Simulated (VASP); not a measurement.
FePt3 (Isoferroplatinum), 4 atoms in the cell. It takes space group Pm-3m (No. 221, cubic). Conventional cell: a = 3.864 Å, b = 3.864 Å, c = 3.864 Å, α = 90.00°, β = 90.00°, γ = 90.00°. Pt (site symmetry 4/mmm) has 8 Pt at 2.73 Å and 4 Fe at 2.73 Å as nearest neighbours. Fe (site symmetry m-3m) is surrounded by 12 Pt at 2.73 Å. 

| Item | Value |
| --- | --- |
| Program | VASP 6.6.1 |
| Task | single point |
| Functional | PBE |
| Potentials or basis | VASP PAW PBE potentials, release 64 (Pt, Fe) |
| Cutoff | 520 eV |
| k mesh | 7 × 7 × 7 |
| Occupations | gaussian, width 0.012 eV |
| Spin | collinear spin, ferromagnetic start |
| Starting moments | [0.0, 0.0, 0.0, 3.0] μB |
| Further INCAR settings | ALGO = Normal; EDIFF = 1e-06; NBANDS = 31 |

Potentials or basis: VASP PAW PBE potentials, release 64 (Pt, Fe).

The run is started by

```bash
$ cat potpaw_PBE.64/Pt/POTCAR potpaw_PBE.64/Fe/POTCAR > POTCAR
$ mpirun -np 1 vasp_std > vasp.out
```

Hardware: 1 thread of Intel(R) Xeon(R) 6975P-C (Granite Rapids) (shared host).

Task: How long does it take, and how much memory?

Result: It took 44 s on 1 thread of Intel(R) Xeon(R) 6975P-C (Granite Rapids), with other jobs on the host, peak memory 0.21 GiB. Counts: scf iterations 18, k points 20.
